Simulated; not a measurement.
# TiMo: strain energy, fitted

TiMo, Cmmm, a = 3.184 Å, b = 4.663 Å, c = 4.299 Å. The structure is a Materials Project entry; whether it is the stable form wasn't checked. The program: PBE, PAW, 420 eV, Γ-centred 14×10×10 mesh on 4 atoms, Gaussian smearing 0.10 eV; no spin polarisation. Series: strain along c alone, the other axes held, atoms fixed by symmetry; x is the strain in per cent. y is the free energy over the unstrained cell, V0 = 15.957 Å³/atom.

```tsv
x (%)	y (meV/atom)
-4.5	?
-3.0	12.03
-1.5	2.94
0.0	0.00
1.5	2.61
3.0	10.23
4.5	22.25
```

Fit y = c2 x² + c3 x³ to the other rows, turn c2 into a modulus, and predict the missing energy.

Least squares on the rows shown. y = 1.2400 x² − 0.031719 x³. In eV per unit strain² c2 is 12.40; this is C33 with relaxed ions (E = ½ C33 V0 ε²): 2 × 12.40 × 160.2 / (15.957) = 249 GPa. The unstrained cell keeps some stress along the strain, worth a slope of -0.05 meV/atom per %, which the form leaves out. At x = -4.5 the fit asked for gives 28.00 meV/atom. The run gave 27.84 meV/atom, so the fit is 0.16 meV/atom too high, 0.57 % of the span of the series, against an rms of 0.05 meV/atom on the fitted rows. The row lies outside the fitted range. With a term in x⁴ added, a fit to the same known rows predicts 28.35 meV/atom, further off still.

Cost: 7 of the runs behind this (PBE single point; inputs of 4 atoms) took 19 to 54 s of wall time each (median 28 s), on one thread (processor not recorded). The program was a development build.
